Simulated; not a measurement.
H4SO5 — ³³S nuclear quadrupole resonance

Cell: a computed structure from the Materials Project (it need not be an observed phase).

Space group Pc (No. 7); a = 7.2297, b = 7.0496, c = 8.2598 Å, β = 106.79°.

```
site  Wyckoff  site symmetry       x       y       z
  H1       2a              1  0.2245  0.8624  0.2813
  H3       2a              1  0.6053  0.0665  0.6103
  H4       2a              1  0.4203  0.5694  0.9182
  H7       2a              1  0.9302  0.5567  0.9221
  H9       2a              1  0.0876  0.9428  0.0919
 H10       2a              1  0.2606  0.0829  0.2119
 H11       2a              1  0.7495  0.5824  0.3062
 H12       2a              1  0.7904  0.3685  0.2325
 S17       2a              1  0.7555  0.9045  0.4653
 S18       2a              1  0.2610  0.4069  0.0502
 O21       2a              1  0.8367  0.2353  0.0968
 O22       2a              1  0.1821  0.7269  0.4129
 O25       2a              1  0.6769  0.8149  0.2972
 O26       2a              1  0.3290  0.3135  0.2169
 O29       2a              1  0.5704  0.9987  0.4976
 O30       2a              1  0.4535  0.4956  0.0266
 O33       2a              1  0.8929  0.0580  0.4635
 O34       2a              1  0.1277  0.5655  0.0470
 O37       2a              1  0.2227  0.9474  0.1807
 O38       2a              1  0.7924  0.4478  0.3361
```

One atom of each set is listed.

Computed with an electronic-structure code: DFT, PBE, plane waves and PAW, scalar-relativistic, 420 eV cutoff, Γ-centred 3×3×3 k-points, Fermi–Dirac smearing 0.02 eV.

³³S: I = 3/2, Q = -69.40 mb (year-2017 value). Static lattice, zero field.

(1) At which frequencies do the ³³S NQR lines lie?

## Answers

(1) For I = 3/2 there is one line, ν = (|C_Q|/2)(1 + η²/3)^½.

| site | atoms | V_zz (10²¹ V/m²) | C_Q (MHz) | η | line frequencies (MHz) |
| --- | --- | --- | --- | --- | --- |
| S17 | 2 | 4.04 | -6.78 | 0.13 | 3.40 |
| S18 | 2 | 4.28 | -7.18 | 0.08 | 3.60 |

The largest force is 0.4 eV/Å, so the atoms aren't at the calculated equilibrium and relaxing them would move these values.

The run took 85 s of wall time (85 s of CPU time) and 0.81 GiB at its peak, on 1 thread of Arm Neoverse V2 (aarch64; 8 cores open to the job, memory cap 2.5 GiB, no GPU), a shared host with a load of 0.6 a core.
